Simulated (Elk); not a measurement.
An Elk run on TiB with settings drawn from a wide range, so not all are converged; totals and levels move with the basis, and no second program has checked them. Level of theory: DFT, LDA (Perdew-Wang), all-electron APW+lo, Dirac cores, scalar-relativistic bands (Elk 11.2.3 with local patches). Elk's input is in atomic units.

Command: `OMP_NUM_THREADS=1 elk` The run took 2.4 min on 1 thread of Arm Neoverse V1, on a shared host, peak memory 0.1 GiB.

```
tasks
  0
  110
  115
  21

xctype
  3

rgkmax
  6

gmaxvr
  10

lmaxapw
  12

lmaxo
  8

lmaxi
  4

nrmtscf
  1.5

nempty
  12

epspot
  1e-06

epsengy
  0.0001

maxscl
  100

swidth
  0.001

stype
  3

lradstp
  4

mixtype
  3

hmaxvr
  6

tforce
  .false.

lorbcnd
  .true.

sppath
  './'

avec
  0.00000000000 3.99660882822 3.99660882822
  3.99660882822 0.00000000000 3.99660882822
  3.99660882822 3.99660882822 0.00000000000

atoms
  2
  'Ti.in'
  1
  0.250000000000 0.250000000000 0.250000000000   0.000 0.000 0.000
  'B.in'
  1
  0.000000000000 0.000000000000 0.000000000000   0.000 0.000 0.000

ngridk
  13 13 13

plot1d
  8 30
  0.0000000000 0.0000000000 0.0000000000
  -0.5000000000 -0.5000000000 0.0000000000
  -0.3750000000 -0.3750000000 0.2500000000
  -0.3750000000 0.0000000000 0.3750000000
  0.0000000000 0.0000000000 0.0000000000
  0.0000000000 0.0000000000 0.5000000000
  -0.5000000000 -0.2500000000 0.2500000000
  -0.5000000000 -0.5000000000 0.0000000000
```

Muffin-tin radii in the species files: B 1.27, Ti 1.70 bohr.

The geometry is COD entry 1511332, unchecked; take it as a test cell. It is an old determination, and later ones may differ. The listed cell was then made from it by scaling, straining or moving an atom.

Spin polarisation is left out, and whether a magnetic state lies lower isn't shown here.

Q: What does the run give?

A: It converged; total energy -876.4811 Ha, charge error 0.0029 e; sphere charges Ti1 19.02, B2 3.03 e; gap none; Ti1 core levels 1s 4846.6, 2s 526.7, 2p1/2 439.1, 2p3/2 433.3 eV below the Fermi level; 15 SCF iterations.
